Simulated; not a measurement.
SiO2:

```xyz
9
Lattice="4.9166 0.0000 0.0000 -2.4583 4.2579 0.0000 0.0000 0.0000 5.4316" Properties=species:S:1:pos:R:3 pbc="T T T"
Si    2.3049    0.0000    3.6211
Si    1.3058    2.2618    0.0000
Si   -1.1524    1.9961    1.8105
O     3.2409    0.6154    2.4561
O     2.7632    2.4989    0.6455
O     1.3708    1.1435    4.2666
O     0.3049    1.7589    1.1650
O     0.7826    3.6424    4.7861
O    -1.0875    3.1144    2.9756
```

The cell comes from a database or a generator and needn't be the stable form of this composition.

Program: an electronic-structure code. Alike in all runs: potentials or basis built-in PAW; no spin polarisation; cell as given.

Q: Order these runs on this cell by their pressure, lowest first.
A. level LDA; k mesh 6 × 6 × 6; cutoff (eV) 420; smearing fixed; level lda; run kind scf
B. level RPBE; k mesh 6 × 6 × 5; cutoff (eV) 420; smearing fermi-dirac 0.05 eV; points for each segment of the path 10
C. level PBE; k mesh 6 × 6 × 5; cutoff (eV) 420; smearing gaussian 0.014 eV
D. level r2SCAN; k mesh 6 × 6 × 5; cutoff (eV) 500; smearing fermi-dirac 0.05 eV; points for each segment of the path 10
E. level PBEsol; k mesh 6 × 6 × 6; cutoff (eV) 420; smearing fixed; level pbesol; run kind scf

A: A (-1.9 GPa), D (0.1 GPa), E (2.6 GPa), C (5.6 GPa), B (9.0 GPa).

Caveats: the PAW data sets come from PBE, with cores solved anew for the run's functional, which leaves a small shift of forces and pressure (some runs); the potentials were made for another functional, which shifts forces and pressure (some runs).

Not every run made on this cell is shown here.

Wall time of the runs with 9 atoms in the input: PBE single point, 4.3 s on 4 threads; LDA band structure, 5 s on 2 threads; PBEsol band structure, 5.1 s on 2 threads; RPBE band structure, 12 s on 4 threads; r2SCAN band structure, 52 s on 4 threads. They ran on various AMD EPYC and Arm Neoverse processors. This isn't a like-for-like benchmark. The hosts were shared, so the times are rough. The program was a development build.
